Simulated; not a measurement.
The system is YNiC2.

```
CELL_PARAMETERS angstrom
3.61052 0.00000 0.00000
0.00000 2.24280 2.99123
0.00000 -2.24280 2.99123
ATOMIC_POSITIONS crystal
Y 0.00000 0.00314 0.00314
Ni 0.50000 0.61343 0.61343
C 0.50000 0.15059 0.45584
C 0.50000 0.45584 0.15059
```

The cell is a database's computed one.

```yaml
Program: an electronic-structure code
Task: relaxation of cell and atoms
Functional: PBEsol
Dispersion: D3(BJ)
Potentials_or_basis: built-in PAW
Cutoff: "420 eV (not typed: the program's choice for these potentials)"
k_mesh: 7 × 8 × 8
Occupations: fermi-dirac, width 0.05 eV
Spin: collinear spin, ferromagnetic start
Starting_moments: "[0.0, 1.0, 0.0, 0.0] μB"
```

At the start: volume 12.11 Å³/atom.

Task: How do energy, volume and symmetry change on relaxing?

Result: It ends after 8 steps and the volume is 11.51 Å³/atom (-4.9 %); space group Amm2 (No. 38, to 0.05 Å); moment 0.00 μB per cell.

Step by step:
| step | energy change (eV) | largest force (eV/Å) | volume (Å³) |
| --- | --- | --- | --- |
| 1 | 0.0000 | 0.1694 | 48.44 |
| 2 | -0.0520 | 0.1594 | 45.47 |
| 3 | -0.0643 | 0.0911 | 46.15 |
| 4 | -0.0648 | 0.0558 | 46.10 |
| 5 | -0.0650 | 0.0077 | 46.08 |
| 6 | -0.0621 | 0.0075 | 46.08 |
| 7 | -0.0621 | 0.0020 | 46.06 |
| 8 | -0.0621 | 0.0020 | 46.06 |

Final structure:
```xyz
4
Lattice="3.5035 0.0000 0.0000 0.0000 2.2297 2.9479 0.0000 -2.2297 2.9479" Properties=species:S:1:pos:R:3 pbc="T T T"
Y     0.0000    0.0000    0.0193
Ni    1.7517    0.0000    3.6158
C     1.7517   -0.6860    1.7877
C     1.7517    0.6860    1.7877
```

Caveat: the plane-wave basis is chosen anew once the cell has moved, so the energies of steps on either side of that aren't comparable; the PAW data sets come from PBE, with cores solved anew for the run's functional, which leaves a small shift of forces and pressure; the starting moments weren't kept.

Timing: the PBEsol+D3(BJ) cell relaxation behind this (4 atoms in its input) took 37 s (wall time) on 2 threads of Intel Xeon 6975P-C (Granite Rapids), with a peak memory of 0.57 GiB. Command: `dft run input.yaml --threads 2 --pin off --max-ram 5632MiB --backend cpu --events-out ev --progress --plain --runs-dir out`. The host was shared, and the program was a development build.
